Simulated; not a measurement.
What DFT gives for Li₄HN

```
N Li H
1.0
     0.00000    4.85529    0.00000
     4.85529    0.00000    0.00000
     2.42765    2.42765   -4.91697
N Li H
2 8 2
Direct
  0.87500 0.62500 0.75000
  0.12500 0.37500 0.25000
  0.82630 0.97590 0.43620
  0.47590 0.73750 0.93620
  0.23750 0.58790 0.43620
  0.08790 0.32630 0.93620
  0.17370 0.02410 0.56380
  0.52410 0.26250 0.06380
  0.76250 0.41210 0.56380
  0.91210 0.67370 0.06380
  0.37500 0.12500 0.75000
  0.62500 0.87500 0.25000
```

Method: PBE, no spin polarisation; PAW, plane waves to 420 eV, 6×6×6 Γ-centred mesh, fermi-dirac occupations (width 0.1 eV), atoms fixed.

Task: Is there a gap, and of what kind?

Result: The gap is 2.08 eV, indirect (the least direct gap found is 2.45 eV).

Task: What is the formation energy?

Result: -0.39 eV an atom against the elements' usual phases (free molecules for gases, crystals otherwise, with no correction for O₂ or N₂), so it is bound against them; other compounds may still compete. Relaxing would lower it.

Task: Which atom feels the largest force, and which way?

Result: The largest is on Li5 (and as large on other atoms): 0.08 eV/Å, components (0.03, 0.07, 0.03). It makes 11° with the line to a nearest neighbour, H12 at 1.94 Å, pointing towards it.

Task: What does the stress say?

Result: The pressure is 0.3 GPa (compression positive), so with the atoms held at these fractions the cell is close to zero pressure.

Task: Give the Bader charges.

Result: Bader charges in e: Li +0.83, H -0.92, N -2.41. In the mean Li gives up most and N takes most.

Origin: a database entry at a rescaled volume.

The run behind this (12 atoms in its input) took 1.9 min of wall time on one thread (processor not recorded). The program was a development build.
